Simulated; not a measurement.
## Al3Cu: a faulty run and its cure

Intended: Al3Cu, PBEsol, plane waves and PAW. The input:

```yaml
crystal:
  lattice:
    - [2.7784054294, 0.0, 0.0]
    - [0.0, 2.7784054294, 0.0]
    - [0.0, 0.0, 7.51340341]
  atoms:
    - { symbol: Al, position: [0.0, 0.0, 0.5] }
    - { symbol: Al, position: [0.5, 0.5, 0.22611551] }
    - { symbol: Al, position: [0.5, 0.5, 0.77388449] }
    - { symbol: Cu, position: [0.0, 0.0, 0.0] }
basis:
  ecutwfc: 420
kpoints:
  mp_grid: { grid: [16, 16, 6] }
hamiltonian:
  xc: pbesol
scf:
  occupations: { method: gaussian, width: 0.1 }
  max_iter: 1
output:
  forces: true
  stress: true
  eigenvalues: true
```

Command:

```bash
dft run input.yaml --threads 1 --pin off --max-ram 2560MiB --backend cpu --events-out ev --progress --plain --runs-dir out
```

From the log (HF is the Harris–Foulkes energy, dr2 the density residual in eV):

```text
Pseudopotential: Al, paw, valence charge 3, recommended cutoff 420 eV (normal)
Pseudopotential: Cu, paw, valence charge 19, recommended cutoff 420 eV (normal)
Crystal: 4 atoms, lattice volume = 58.000 Å³
Basis set: ecut = 420 eV, 1157 PW (Γ), exchange–correlation on 40×40×108 points (8 copies of the dense FFT grid, shifted against one another)
Bands: 18, of which v1, the nominal top of the filled ones, is band 14 counted from 1 (13 counted from 0)
Symmetry: 16 space group operations
Space group: P4/mmm (ITA 123), of the structure as read, at distance tolerance 3.9e-5 Å
k-points: 180 of 1536
PAW frozen core: Al, regenerated for the run's functional, and the local potential with it (the file was generated under x = pbe(κ = 0.804, μ = 0.2195), c = pbe(β = 0.0667))
PAW frozen core: Cu, regenerated for the run's functional, and the local potential with it (the file was generated under x = pbe(κ = 0.804, μ = 0.2195), c = pbe(β = 0.0667))
Initial density: superposition of atomic densities, corrected by the library's trained network
SCF iter   1: HF=-8162.790411 eV  Δρ=8.73e-3  dr2=3.32e-2
Error: did not converge after 1 iterations: dr2 = 3.32e-2 (threshold 1.00e-7), under the density mixer `msr1`, which `scf.mixing.algorithm: auto` chose by the deck's other keys (type `scf.mixing.algorithm: msr1` to keep it); raise `scf.max_iter`, which need not help a stalled SCF …
```

**Question.** Name the fault and the cure.

**Answer.** The fault is too few SCF iterations allowed. The limit came before the density residual met its threshold. The cure is a higher or no limit.

The change to the input:

```diff
 scf:
-  max_iter: 1
```

Result of the mended run: a pressure of 0.92 GPa, a largest force of 0.222 eV/Å, no gap.

The mended run took 14 s on 1 thread of Intel(R) Xeon(R) Platinum 8175M CPU @ 2.50GHz (Skylake/Cascade Lake), with other jobs on the host, peak memory 0.5 GiB.